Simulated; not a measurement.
# YZn: further runs on the relaxed cell

One table from this session's results is given with a row withheld; the runs are named, their logs left out.

Method: DFT PBE, scalar-relativistic, plane waves, PAW.

1 further run of the same task is left out (set aside as unsound or not needed).

## The system as given

Symmetry: Pm-3m, No. 221, cubic system. Conventional cell: a = 3.579 Å, b = 3.579 Å, c = 3.579 Å, α = 90.00°, β = 90.00°, γ = 90.00°. Around Y (site symmetry m-3m) lie 8 Zn at 3.10 Å. Around Zn (site symmetry m-3m) lie 8 Y at 3.10 Å.

As a file:

```
CELL_PARAMETERS angstrom
3.57867 0.00000 0.00000
0.00000 3.57867 0.00000
0.00000 0.00000 3.57867
ATOMIC_POSITIONS crystal
Y 0.00000 0.00000 0.00000
Zn 0.50000 0.50000 0.50000
```

This cell was relaxed beforehand with the same method: volume 22.92 Å³/atom, gap on the mesh none (metal).

Set-up of the first run:

File input.yaml:

```yaml
crystal:
  lattice:
    - [3.5786680717, 0.0, 0.0]
    - [0.0, 3.5786680717, 0.0]
    - [0.0, 0.0, 3.5786680717]
  atoms:
    - { symbol: "Y", position: [0.0, 0.0, 0.0] }
    - { symbol: Zn, position: [0.5, 0.5, 0.5] }
basis:
  ecutwfc: 420
kpoints:
  mp_grid: { grid: [12, 12, 12] }
  band_path:
    path:
      - [[0.0, 0.0, 0.0], [0.0, 0.5, 0.0], [0.5, 0.5, 0.0], [0.0, 0.0, 0.0], [0.5, 0.5, 0.5], [0.0, 0.5, 0.0]]
      - [[0.5, 0.5, 0.5], [0.5, 0.5, 0.0]]
    npoints: 14
hamiltonian:
  xc: pbe
scf:
  occupations: { method: gaussian, width: 0.1 }
  n_extra_bands: 6
output:
  forces: true
  stress: true
  eigenvalues: true
  populations: true
  dos: { projected: true, de: 0.02, nscf_kmesh: { grid: [18, 18, 18] } }
  bader: true
  write_density: true
  write_potential: true
  elf: true
  volumetric_format: npy
```

Run with:

```console
> dft run input.yaml --threads 1 --pin off --max-ram 2560MiB --backend cpu --events-out ev --progress --plain --runs-dir out
```

Among the steps run: Static run: bands, density of states and charges; The cell under PBEsol; The cell under LDA; The cell under PBE+D3(BJ).

One table of the session follows, with a row left open; its other results are not shown here.

It belongs to the step «One structure, several functionals». 

| functional | a (Å) | b (Å) | c (Å) | volume (Å³/atom) |
| --- | --- | --- | --- | --- |
| PBE | 3.579 | 3.579 | 3.579 | 22.92 |
| PBEsol | ? | ? | ? | ? |
| LDA | 3.474 | 3.474 | 3.474 | 20.97 |
| PBE+D3(BJ) | 3.527 | 3.527 | 3.527 | 21.94 |

Estimate the missing values for PBEsol.

**Answer.** a (Å): 3.521; b (Å): 3.521; c (Å): 3.521; volume (Å³/atom): 21.82. In the column «a (Å)» it lies between LDA (3.474) and PBE+D3(BJ) (3.527).

Caveats from the session: The projections leave out shells that the potentials don't hold, such as empty d states.

Wall times with 2 atoms in the input, where recorded: PBE cell relaxation, 13 s; PBEsol cell relaxation, 16 s; LDA cell relaxation, 16 s; PBE+D3(BJ) cell relaxation, 16 s; PBE single point, 17 s; PBE single point with spin-orbit coupling, 35 s. They ran on one thread of Arm Neoverse V1. The times give a sense of scale, and aren't a controlled comparison. The hosts were shared, and the program was a development build.
